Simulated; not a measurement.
Runs of the program on LaP. It takes space group Fm-3m (No. 225, cubic). The conventional cell has a = 6.025 Å, b = 6.025 Å, c = 6.025 Å, α = 90.00°, β = 90.00°, γ = 90.00°. Around La (site symmetry m-3m) lie 6 P at 3.01 Å. Around P (site symmetry m-3m) lie 6 La at 3.01 Å.

| task | level | potentials or basis | spin | cell | k mesh | cutoff (eV) | smearing | gap on the mesh (eV) | pressure (GPa) | relaxed volume (Å³/atom) |
| --- | --- | --- | --- | --- | --- | --- | --- | --- | --- | --- |
| relaxation of cell and atoms | RPBE+D4 | all-electron LAPW, scalar-relativistic | off | relaxed | 8 × 8 × 8 | - | fermi-dirac 0.05 eV | - | 0.0 | (a) |
| single point | RPBE | all-electron LAPW, scalar-relativistic | off | as given | 8 × 8 × 8 | 152 | gaussian 0.05 eV | none | (b) | - |
| relaxation of cell and atoms | RPBE+D3(BJ) | all-electron LAPW, scalar-relativistic | off | relaxed | 8 × 8 × 8 | - | fermi-dirac 0.05 eV | - | 0.0 | 21.76 |
| relaxation of cell and atoms | BLYP+D4 | all-electron LAPW, scalar-relativistic | off | relaxed | 8 × 8 × 8 | - | fermi-dirac 0.05 eV | - | 0.0 | 27.70 |
| band structure | LDA | all-electron LAPW, relativistic spinors | SOC, no magnetisation | as given | 6 × 6 × 6 | 152 | fermi-dirac 0.05 eV | - | -3.2 | - |
| phonons | LDA | all-electron LAPW, scalar-relativistic | off | as given | 6 × 6 × 6 | 160 | fermi-dirac 0.05 eV | none | - | - |
| relaxation of cell and atoms | revPBE+D3(BJ) | all-electron LAPW, scalar-relativistic | off | relaxed | 8 × 8 × 8 | - | fermi-dirac 0.05 eV | - | 0.0 | 26.51 |
| relaxation of cell and atoms | PBEsol+D4 | all-electron LAPW, scalar-relativistic | off | relaxed | 8 × 8 × 8 | - | fermi-dirac 0.05 eV | - | 0.0 | 26.28 |

Alike in all rows: basis error allowed 0.001 eV/atom.

Task: Fill in the values left out.

Result: (a) 27.07; (b) 2.8.

Caveats: the k mesh is thin for a metal, which can move the energy by tens of meV per atom (some runs); the volume moved by over 15 % (some runs); the volume moved by -20 % from the deposited cell, more than functionals usually miss (some runs); a metal's response needs a denser mesh (some runs).

A k mesh can miss the band edges, and rows without SOC leave out spin-orbit coupling on La.

A gap of «none» marks a metal or a gap under the smearing width.

Runs at the PBE level aren't shown here.

Time and hardware: 8 timed runs behind this needed 1.6 to 33 s of wall time each (median 10 s), on 2 threads of Arm Neoverse V1 or Intel Xeon 6975P-C (Granite Rapids). Among them: RPBE single point (2 atoms), 1.6 s; BLYP+D4 cell relaxation (2 atoms), 9 s; revPBE+D3(BJ) cell relaxation (2 atoms), 10 s; LDA phonon run, 10 s; RPBE+D3(BJ) cell relaxation (2 atoms), 15 s; LDA band structure with spin-orbit coupling (2 atoms), 33 s. Launch command: `dft run input.yaml --threads 2 --pin off --max-ram 6144MiB --backend cpu --events-out ev --progress --plain --runs-dir out`. Each time covers all that its run computed. The hosts were shared, and the program was a development build.
